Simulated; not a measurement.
# Na2CO3: the band gap up the ladder of functionals

An exercise on one series of results from a longer session: the logs are not shown, and one member is left open.

Code: an electronic-structure code. PAW datasets, plane waves. Spin-unpolarised throughout; all numbers are computed.

## The system as given

The cell was relaxed beforehand with r2SCAN.

It is monoclinic, C2/m (No. 12); a = 8.811 Å, b = 5.276 Å, c = 5.951 Å, β = 103.1° in the conventional setting, 11.23 Å³ an atom. Near Na stand 9 O at 2.53–2.83 Å; near Na stand 6 O at 2.32–2.33 Å; near Na stand 6 O at 2.28–2.39 Å; near C stand 3 O at 1.29 Å; near O stand 1 C at 1.29 Å.

The structure in full:

```cif
data_structure
_symmetry_space_group_name_H-M 'C2/m'
_symmetry_Int_Tables_number 12
_cell_length_a 8.8108
_cell_length_b 5.2757
_cell_length_c 5.9509
_cell_angle_alpha 90.000
_cell_angle_beta 103.086
_cell_angle_gamma 90.000
_cell_volume 269.43
loop_
_atom_site_label
_atom_site_type_symbol
_atom_site_symmetry_multiplicity
_atom_site_Wyckoff_symbol
_atom_site_fract_x
_atom_site_fract_y
_atom_site_fract_z
_atom_site_occupancy
Na1 Na 4 i 0.66883 0.00000 0.74008 1
Na2 Na 2 a 0.00000 0.00000 0.00000 1
Na3 Na 2 c 0.00000 0.00000 0.50000 1
C1 C 4 i 0.33620 0.00000 0.75056 1
O1 O 4 i 0.21260 0.00000 0.83133 1
O2 O 8 j 0.60162 0.21077 0.29127 1
```

Set-up of the first run:

Contents of input.yaml:

```yaml
crystal:
  lattice:
    - [4.4053955552, -2.6378474901, 0.0033274324]
    - [4.4053955552, 2.6378474901, 0.0033274324]
    - [-1.3517451466, 0.0, 5.7953659394]
  atoms:
    - { symbol: Na, position: [0.6688328061, 0.6688328061, 0.7400834635] }
    - { symbol: Na, position: [0.3311671939, 0.3311671939, 0.2599165365] }
    - { symbol: Na, position: [0.0, 0.0, 0.0] }
    - { symbol: Na, position: [0.0, 0.0, 0.5] }
    - { symbol: C, position: [0.3361975369, 0.3361975369, 0.7505603665] }
    - { symbol: C, position: [0.6638024631, 0.6638024631, 0.2494396335] }
    - { symbol: O, position: [0.212598211, 0.212598211, 0.8313342254] }
    - { symbol: O, position: [0.390845484, 0.812388541, 0.2912697469] }
    - { symbol: O, position: [0.187611459, 0.609154516, 0.7087302531] }
    - { symbol: O, position: [0.812388541, 0.390845484, 0.2912697469] }
    - { symbol: O, position: [0.609154516, 0.187611459, 0.7087302531] }
    - { symbol: O, position: [0.787401789, 0.787401789, 0.1686657746] }
kpoints:
  mp_grid: { grid: [6, 6, 4] }
  band_path:
    path:
      - [[0.0, 0.0, 0.0], [-0.3444764229133, 0.3444764229133, -1.217058780979e-17]]
      - [[-0.6555235770867, -0.3444764229133, -6.448487129482e-20], [-0.5, -0.5, -6.448487129482e-20], [0.0, 0.0, 0.0], [-0.5, -0.5, 0.5], [-0.6871941490933, -0.3128058509067, 0.5]]
      - [[-0.3128058509067, 0.3128058509067, 0.5], [4.513249866875e-20, 4.297986224727e-20, 0.5], [0.0, 0.0, 0.0]]
      - [[-0.5, -8.994638358034e-18, 0.5], [0.0, 0.0, 0.0], [-0.5, -2.804723338786e-17, -3.224243564741e-20]]
    npoints: 10
hamiltonian:
  xc: pbe
scf:
  occupations: { method: fermi_dirac, width: 0.02 }
  n_extra_bands: 7
output:
  forces: true
  stress: true
  eigenvalues: true
```

Steps of the session up to this table: PBE band path; r2SCAN at the same geometry; HSE06; PBE0 at the same geometry.

One table of the session follows, with a row left open; its other results are not shown here.

```
 level  gap (eV)
   PBE      4.18
r2SCAN      4.84
 HSE06         ?
  PBE0      6.77
```

**Question.** Estimate the row for HSE06.

The run gave: gap (eV): 6.01. In the column «gap (eV)» it lies between r2SCAN (4.84) and PBE0 (6.77).

Meshes: PBE 6×6×4, r2SCAN 6×6×4, HSE06 4×4×4, PBE0 4×4×4

In words: The gap runs from 4.18 eV (PBE) to 6.77 eV (PBE0). Against HSE06, PBE is short by 1.83 eV, at 70 % of it, and r2SCAN 80 %. PBE0 lies 0.76 eV above HSE06, which differs from it by screening the long-range exchange.

Limits of these values: Warnings in the runs' records: stress scf threshold loose, stress exchange threshold loose.

Wall times with 12 atoms in the input: PBE band structure, 16 s; r2SCAN single point, 18 s; HSE06 single point, 3.2 min; PBE0 single point, 3.7 min. They ran on one NVIDIA H100 GPU, with 2 threads of AMD EPYC 7R13 (Zen 3). Each time covers all that its run computed. The hosts were shared, so the times are rough. The program was a development build.
